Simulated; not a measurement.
The system is CsI.

```
Cs I
1.0
     4.56670    0.00000    0.00000
     0.00000    4.56670    0.00000
     0.00000    0.00000    4.56670
Cs I
1 1
Direct
  0.00000 0.00000 0.00000
  0.50000 0.50000 0.50000
```

- Program: an electronic-structure code
- Task: relaxation of cell and atoms
- Functional: PBE
- Potentials or basis: built-in PAW
- Cutoff: 420 eV (not typed: the program's choice for these potentials)
- k mesh: 6 × 6 × 6
- Occupations: fermi-dirac, width 0.05 eV
- Spin: no spin polarisation

At the start: volume 47.62 Å³/atom.

**Question.** Where does the relaxation end?

**Answer.** It ends after 5 steps and the volume is 50.79 Å³/atom (+6.7 %); space group Pm-3m (No. 221, to 0.05 Å).

The path:
| step | energy change (eV) | largest force (eV/Å) | volume (Å³) |
| --- | --- | --- | --- |
| 1 | 0.0000 | 0.0000 | 95.24 |
| 2 | -0.0077 | 0.0000 | 97.28 |
| 3 | -0.0138 | 0.0000 | 101.10 |
| 4 | -0.0138 | 0.0000 | 101.59 |
| 5 | -0.0140 | 0.0000 | 101.59 |

Final structure:
```xyz
2
Lattice="4.6660 0.0000 0.0000 0.0000 4.6660 0.0000 0.0000 0.0000 4.6660" Properties=species:S:1:pos:R:3 pbc="T T T"
Cs    0.0000    0.0000    0.0000
I     2.3330    2.3330    2.3330
```

Caveat: the plane-wave basis is chosen anew once the cell has moved, so the energies of steps on either side of that aren't comparable.

The PBE cell relaxation behind this (2 atoms in its input) took 3.9 s (wall time) on 2 threads of Arm Neoverse V2, with a peak memory of 0.37 GiB. Launch command: `dft run input.yaml --threads 2 --pin off --max-ram 5120MiB --backend cpu --events-out ev --progress --plain --runs-dir out`. The host was shared with other jobs. The program was a development build.
